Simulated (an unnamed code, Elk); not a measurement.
## Density of states of Li

Space group R-3m:H (No. 166). a = 3.101 Å, b = 3.101 Å, c = 22.765 Å, α = 90.00°, β = 90.00°, γ = 120.00°
```tsv
atom	site	symmetry	x	y	z
Li	3a	-3m	0.0000	0.0000	0.0000
Li	6c	3m	0.3333	0.6667	0.8887
```

The runs use the primitive cell with vectors (1.550, 0.895, 7.588), (-1.550, 0.895, 7.588), (0.000, -1.790, 7.588) Å, to which the k mesh refers.

The cell is a measured one (Crystallography Open Database entry 9017802); the temperature and pressure of the measurement aren't taken into account, and nothing was relaxed.

Level of theory: DFT, PBE, all-electron APW+lo, Dirac cores, scalar-relativistic bands in Elk 11.2.3 with local patches.

Settings: a Γ-centred 12×12×12 k mesh, Fermi–Dirac smearing of 0.0816 eV, R·Kmax = 8 on the mean sphere radius, lmax = 10, no spin polarisation; the unnamed code's LAPW agrees with Elk's plain run of this crystal in finding no gap (where the two part, Elk's levels and gaps are left out).

States per eV and cell, averaged over 0.4 eV, from -3.6 to 3.9 eV, with energies (bin centres) from the Fermi level; empty bins are left out. The partial columns, the largest 3 alone, are parts inside the muffin-tin spheres by angular momentum, or the part between the spheres (interstitial), summed over atoms of an element.

| E (eV) | total | interstitial | Li p | Li s |
| --- | --- | --- | --- | --- |
| -3.5 | 0.09 | 0.08 | 0.00 | 0.01 |
| -3.1 | 0.35 | 0.31 | 0.00 | 0.04 |
| -2.7 | 0.55 | 0.49 | 0.01 | 0.05 |
| -2.3 | 0.69 | 0.60 | 0.02 | 0.06 |
| -2.0 | 0.80 | 0.70 | 0.03 | 0.06 |
| -1.6 | 0.91 | 0.80 | 0.05 | 0.06 |
| -1.2 | 1.01 | 0.88 | 0.06 | 0.06 |
| -0.8 | 1.14 | 0.99 | 0.08 | 0.06 |
| -0.4 | 1.35 | 1.17 | 0.12 | 0.06 |
| 0.0 | 1.54 | 1.33 | 0.15 | 0.05 |
| 0.4 | 1.50 | 1.29 | 0.16 | 0.04 |
| 0.7 | 1.39 | 1.19 | 0.16 | 0.03 |
| 1.1 | 1.26 | 1.08 | 0.16 | 0.02 |
| 1.5 | 1.27 | 1.08 | 0.17 | 0.02 |
| 1.9 | 1.05 | 0.89 | 0.14 | 0.01 |
| 2.3 | 0.57 | 0.48 | 0.08 | 0.01 |
| 2.7 | 0.22 | 0.18 | 0.03 | 0.01 |
| 3.1 | 0.87 | 0.73 | 0.09 | 0.04 |
| 3.4 | 2.01 | 1.70 | 0.21 | 0.08 |
| 3.8 | 1.76 | 1.49 | 0.19 | 0.07 |

Which of the resolved shells contributes most within 0.3 eV of the Fermi level?

Li p, with 10 % of all states there; Li s follows with 3 %.

Wall time with 3 atoms in the input: unnamed code, 11 s on one thread (processor not recorded). Time covers all that its run computed. Some hosts were shared with other jobs. The unnamed code was a development build.
